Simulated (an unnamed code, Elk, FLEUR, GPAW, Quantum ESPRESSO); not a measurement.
Fitting the LDA energy curve of WC

```
CELL_PARAMETERS angstrom
0.00000 2.19268 2.19268
2.19268 0.00000 2.19268
2.19268 2.19268 0.00000
ATOMIC_POSITIONS crystal
W 0.00000 0.00000 0.00000
C 0.50000 0.50000 0.50000
```

The cell is a database's computed one, not the measured one.

The cell was scaled at fixed shape and fractions and run with GPAW, the program's PAW data sets (release 1.2.1) made for this functional, cutoff 800 eV; LDA, k mesh 10 × 10 × 10 on the cell of 2 atoms, fermi-dirac occupations of 0.05 eV, no spin polarisation, no spin-orbit coupling. Energies are those that the program minimises, any entropy of the smearing included. For a metal such a mesh isn't converged to the digits shown.

```csv
V (Å³/atom),energy over the lowest row (meV/atom)
9.9096,1.78
10.1204,0.00
10.3313,9.03
10.5421,27.73
10.7530,?
10.9638,90.20
11.1747,132.25
```

Fit the third-order Birch-Murnaghan form, give V0, B0 and B′, and predict the energy left open.

With y = (V0/V)^(2/3), E = E0 + (9 V0 B0/16) [(y - 1)³ B′ + (y - 1)² (6 - 4y)]. Least squares through the rows shown give V0 = 10.0472 Å³/atom, E0 = -0.67 meV, B0 = 406.5 GPa (1 eV/Å³ = 160.218 GPa) and B′ = 4.32, with a largest miss of 0.02 meV. At V = 10.7530 the form with these constants gives 55.09 meV; the run gave 55.10 meV an atom. Other set-ups at this level, from all their volumes (Å³/atom, GPa): Elk, all-electron APW+lo, large basis: V0 10.093, B0 404.1; FLEUR, all-electron, FLAPW: V0 10.089, B0 405.5; the unnamed code, all-electron LAPW, scalar-relativistic: V0 10.090, B0 404.3; Quantum ESPRESSO, GBRV 1.5 LDA: V0 10.123, B0 405.7.

The fit describes a very stiff crystal, as expected for a carbide in which strong covalent W 5d-C 2p bonding adds to the metallic cohesion of the d electrons. This is the rock-salt arrangement, however, not the hexagonal one of ordinary tungsten carbide, so the constants shouldn't be read as those of the familiar hard material. In rock salt, the electrons left after the p-d bonding states are filled enter metal d states that bond less well, which is the usual explanation for this structure being disfavoured at ambient conditions.

The open energy is reproduced almost exactly, but it lies between fitted rows, so it tests interpolation only. With a single row on the compressed side of the minimum, B′ rests mainly on the expanded branch. The three all-electron volumes nearly coincide, while GPAW falls below them and the GBRV result above. These offsets far exceed what the fit residual would suggest and probably reflect the treatment of the cores. A good fit therefore shows a smooth curve, not an accurate equilibrium volume.

Wall times with 2 atoms in the input, where recorded: LDA equation of state in the unnamed code, 2.3 min on one thread. The hosts were shared, and the unnamed code was a development build. Quantum ESPRESSO was version 7.5.
